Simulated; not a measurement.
## Varying the input for CdCl₂

All trials start from this input:

```yaml
crystal:
  lattice:
    - [1.9267278752, 1.1123968574, 5.8192110649]
    - [-1.9267278752, 1.1123968574, 5.8192110649]
    - [0.0, -2.2247937148, 5.8192110649]
  atoms:
    - { symbol: Cd, position: [0.0, 0.0, 0.0] }
    - { symbol: Cl, position: [0.75, 0.75, 0.75] }
    - { symbol: Cl, position: [0.25, 0.25, 0.25] }
basis:
  ecutwfc: 420
kpoints:
  mp_grid: { grid: [6, 6, 6] }
hamiltonian:
  xc: pbe
scf:
  occupations: { method: gaussian, width: 0.1 }
output:
  forces: true
  stress: true
  eigenvalues: true
```

Command:

```bash
dft run input.yaml --threads 1 --pin off --max-ram 1331MiB --backend cpu --events-out ev --progress --plain --runs-dir out
```

The run converges in 6 SCF iterations on 32 irreducible k-points: pressure 1.40 GPa, largest force 0.098 eV/Å, gap on the sampled k-points 3.41 eV.

The inputs are trials, many of them unsound on purpose. Their numbers show the effect of the settings and aren't properties of the material. Each trial's input is given as a difference from the reference's; energies are extrapolated to zero smearing where there is one, and pressure is positive in compression. Charged cells sit in a uniform background, and their pressures hang on that convention.

Problem. Trial 1:

```diff
 kpoints:
-  mp_grid: { grid: [6, 6, 6] }
+  mp_grid: { grid: [1, 4, 6] }
 scf:
-  occupations: { method: gaussian, width: 0.1 }
+  occupations: { method: fermi_dirac, width: "300 K" }
+  n_extra_bands: 3
```

What happens?

Solution. The run converges in 6 SCF iterations on 14 irreducible k-points: energy 8.60 meV per atom below the reference, pressure 1.13 GPa, largest force 0.063 eV/Å, gap on the sampled k-points 3.40 eV. It warns that the mesh lowers the symmetry.

Problem. Trial 2:

```diff
 hamiltonian:
+  hubbard: { sites: [{ species: Cd, l: d, u_eff: 2.4 }], projectors: atomic }
```

What happens?

Solution. The run converges in 8 SCF iterations on 32 irreducible k-points: pressure 1.49 GPa, largest force 0.085 eV/Å, gap on the sampled k-points 3.44 eV. Under a U the state reached may not be the lowest.

Problem. Trial 3:

```diff
+total_charge: 2
 basis:
-  ecutwfc: 420
+  ecutwfc: 450
+  ecutrho_ratio: 5
 kpoints:
-  mp_grid: { grid: [6, 6, 6] }
+  mp_grid: { grid: [5, 6, 1] }
+  band_path: { path: [[0, 0, 0], [0.5, 0, 0], [0.5, 0.5, 0.5]], npoints: 4 }
 scf:
-  occupations: { method: gaussian, width: 0.1 }
+  occupations: { method: tetrahedron_uncorrected }
+  n_extra_bands: 0
+  max_iter: 63
+accuracy: high
```

What does the program give?

Solution. The program refuses the input:

```text
Error: inconsistent input (scf.n_extra_bands, scf.occupations.method): n_bands = 16 leaves no empty band above the 16 bands per channel that the deck's 32 electrons occupy, and the occupations search for the Fermi level (a smearing at a finite width, or tetrahedra): a level found among occupied bands alone can fill a metal as an insulator …
```

Next try, with these keys changed back:

```diff
 scf:
-  n_extra_bands: 0
```

The run converges in 16 SCF iterations on 16 irreducible k-points: pressure -3.96 GPa (with the neutralising background of the charged cell), largest force 0.279 eV/Å, no gap. It warns that the printed bands weren't solved further after the SCF; that the mesh lowers the symmetry.

Problem. Trial 4:

```diff
 kpoints:
-  mp_grid: { grid: [6, 6, 6] }
+  mp_grid: { kspacing: 0.64 }
 hamiltonian:
+  dispersion: d3bjatm
```

What happens?

Solution. The run converges in 6 SCF iterations on 6 irreducible k-points: pressure 0.16 GPa, largest force 0.089 eV/Å, gap on the sampled k-points 3.43 eV.

Problem. Trial 5:

```diff
 kpoints:
-  mp_grid: { grid: [6, 6, 6] }
+  mp_grid: { kspacing: 0.9 }
+  band_path: { path: [[0, 0, 0], [0.5, 0, 0], [0.5, 0.5, 0.5]], npoints: 4 }
 hamiltonian:
-  xc: pbe
+  xc: pbesol
+  dispersion: rvv10
 scf:
+  eigensolver: { real_solve: false }
+  max_iter: 100
```

What happens?

Solution. The program refuses the input:

```text
Error: inconsistent input (hamiltonian.dispersion, hamiltonian.xc): `dispersion: rvv10` has no transferable b for PBE exchange — Sabatini et al. (2013) fitted b=6.3 to rPW86, and the PBE refits of Peng & Perdew (2017) are task-dependent (b=6.6 S22 / b=10.0 layered). Use `xc: {exchange: rpw86 …
```

Next try, with these keys changed back:

```diff
 hamiltonian:
-  dispersion: rvv10
```

The run converges in 6 SCF iterations on 6 irreducible k-points: pressure -1.17 GPa, largest force 0.325 eV/Å, gap on the sampled k-points 3.28 eV.

Problem. Trial 6 (volume scaled):

```diff
 crystal:
   lattice:
-    - [1.9267278752, 1.1123968574, 5.8192110649]
-    - [-1.9267278752, 1.1123968574, 5.8192110649]
-    - [0.0, -2.2247937148, 5.8192110649]
+    - [1.8442519235, 1.0647793445, 5.5701125925]
+    - [-1.8442519235, 1.0647793445, 5.5701125925]
+    - [0.0, -2.129558689, 5.5701125925]
 basis:
+  xc_grid: 1
 kpoints:
-  mp_grid: { grid: [6, 6, 6] }
+  mp_grid: { grid: [3, 3, 3] }
 scf:
+  lower_state_search: standard
```

What happens?

Solution. The run converges in 6 SCF iterations on 6 irreducible k-points: energy 124 meV per atom above the reference, pressure 10.98 GPa, largest force 0.873 eV/Å, gap on the sampled k-points 3.97 eV.

Problem. Trial 7:

```diff
 basis:
-  ecutwfc: 420
+  ecutwfc: "36 Ry"
+  ecutrho_ratio: 4
```

What happens?

Solution. The run converges in 6 SCF iterations on 32 irreducible k-points: energy 0.78 meV per atom below the reference, pressure 1.40 GPa, largest force 0.098 eV/Å, gap on the sampled k-points 3.41 eV.

Problem. Trial 8:

```diff
 crystal:
   lattice:
-    - [1.9267278752, 1.1123968574, 5.8192110649]
-    - [-1.9267278752, 1.1123968574, 5.8192110649]
-    - [0.0, -2.2247937148, 5.8192110649]
+    - [0.95034391, 0.5486813122, 2.8702817183]
+    - [-0.95034391, 0.5486813122, 2.8702817183]
+    - [0.0, -1.0973626245, 2.8702817183]
 basis:
-  ecutwfc: 420
+  ecutwfc: "14 Ha"
 kpoints:
-  mp_grid: { grid: [6, 6, 6] }
+  mp_grid: { grid: [6, 6, 6], shift: [1.5, 0, 0] }
 scf:
+  convergence: { dr2_threshold: "1e-2 eV" }
+  max_iter: 100
```

How does this run end?

Solution. The program refuses the input:

```text
Error: invalid value for `kpoints.mp_grid.shift`: each number counts steps of the mesh from Γ, half a step is 0.5 and a whole step moves no point: type 0.5 for a flag of 1, and leave whole steps out of any other number: each must be finite and in (-1, 1); got [1.5, 0, 0]
```

Next try, with these keys changed back:

```diff
 kpoints:
-  mp_grid: { grid: [6, 6, 6], shift: [1.5, 0, 0] }
+  mp_grid: { grid: [6, 6, 6] }
```

It warns that the cutoff lies under the recommended one, 420 eV for these potentials; that the SCF threshold is loose for the forces; that the SCF threshold is loose for the stress. The SCF settles after 8 iterations, but the program refuses the result:

```text
Error: refused after 8 iterations: one_centre_occupation = 2.59e0 (threshold 2.00e0); read on the Cd atom at site 0 (counted from 0), in its partial waves of l = 1. The loop had accepted its state. The figure is how many electrons the atom's PAW partial-wave expansion lays in one spin orbital inside its sphere …
```

Next try, with these keys changed back:

```diff
 crystal:
   lattice:
-    - [0.95034391, 0.5486813122, 2.8702817183]
-    - [-0.95034391, 0.5486813122, 2.8702817183]
-    - [0.0, -1.0973626245, 2.8702817183]
+    - [1.9267278752, 1.1123968574, 5.8192110649]
+    - [-1.9267278752, 1.1123968574, 5.8192110649]
+    - [0.0, -2.2247937148, 5.8192110649]
```

The run converges in 6 SCF iterations on 32 irreducible k-points: energy 0.52 meV per atom above the reference, pressure 1.40 GPa, largest force 0.098 eV/Å, gap on the sampled k-points 3.41 eV. It warns that the cutoff lies under the recommended one, 420 eV for these potentials; that the SCF threshold is loose for the forces; that the SCF threshold is loose for the stress.

Time and hardware: 10 of the runs behind this (inputs of 3 atoms; 1 unconverged or failed) lasted 1.3 to 6.5 s of wall time each (median 4.1 s), on one thread (processor not recorded). Of these: PBE+D3(BJ)+ATM single point, 1.5 s; PBEsol single point, 4.1 s; PBE single point (6 runs), 1.3 to 6.1 s each; PBE+U single point, 6.5 s. Each time covers all that its run computed. The program was a development build.
